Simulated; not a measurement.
# GaAs: the cost of one run

Method: DFT LDA, scalar-relativistic, plane waves, PAW.

## (1) Starting point

It takes space group F-43m (No. 216, cubic). Conventional cell: a = 5.603 Å, b = 5.603 Å, c = 5.603 Å, α = 90.00°, β = 90.00°, γ = 90.00°. Around Ga (site symmetry -43m) lie 4 As at 2.43 Å. As (site symmetry -43m) is surrounded by 4 Ga at 2.43 Å.

Structure file:

```
Ga As
1.0
     0.00000    2.80139    2.80139
     2.80139    0.00000    2.80139
     2.80139    2.80139    0.00000
Ga As
1 1
Cartesian
  0.0000 0.0000 0.0000
  4.2021 4.2021 4.2021
```

This cell was relaxed beforehand with the same method: volume 21.98 Å³/atom, gap on the mesh 0.49 eV.

## (2) What is varied

The energy is mapped over two homogeneous strains; x, y and z are the crystal's own axes (z along the conventional c), which in the input's Cartesian frame point along (1.00, 0.00, 0.00), (0.00, 0.00, -1.00), (0.00, 1.00, 0.00).

- strain +e along x and -e along y: 7 values from −15 to 15 %
- strain +e along z and -e/2 along x and y: 7 values from −15 to 15 %

Nothing else is relaxed (symmetry fixes all fractional coordinates). Energies count from the relaxed crystal. Points are written as (first, second).

## (3) The run at (−15 %, −15 %)

The input, input.yaml:

```yaml
crystal:
  lattice:
    - [0.0, 2.3811834689, 3.4317055875]
    - [2.5912878926, 0.0, 3.4317055875]
    - [2.5912878926, 2.3811834689, 0.0]
  atoms:
    - { symbol: Ga, position: [0.0, 0.0, 0.0] }
    - { symbol: As, position: [0.75, 0.75, 0.75] }
basis:
  ecutwfc: 420
kpoints:
  mp_grid: { grid: [10, 10, 10] }
hamiltonian:
  xc: lda
  pseudopotentials: { kind: paw, paw: { folder: soft_1 } }
scf:
  occupations: { method: gaussian, width: 0.05 }
output:
  forces: true
  stress: true
  eigenvalues: true
```

Started as:

```
$ dft run input.yaml --threads 1 --pin off --max-ram 2048MiB --backend cpu --events-out ev --progress --plain --runs-dir out
```

**Question.** How long does this run take on 1 thread of Arm Neoverse N1, shared host, and how much memory does it need?

About 24 s, with a peak of 0.41 GiB.
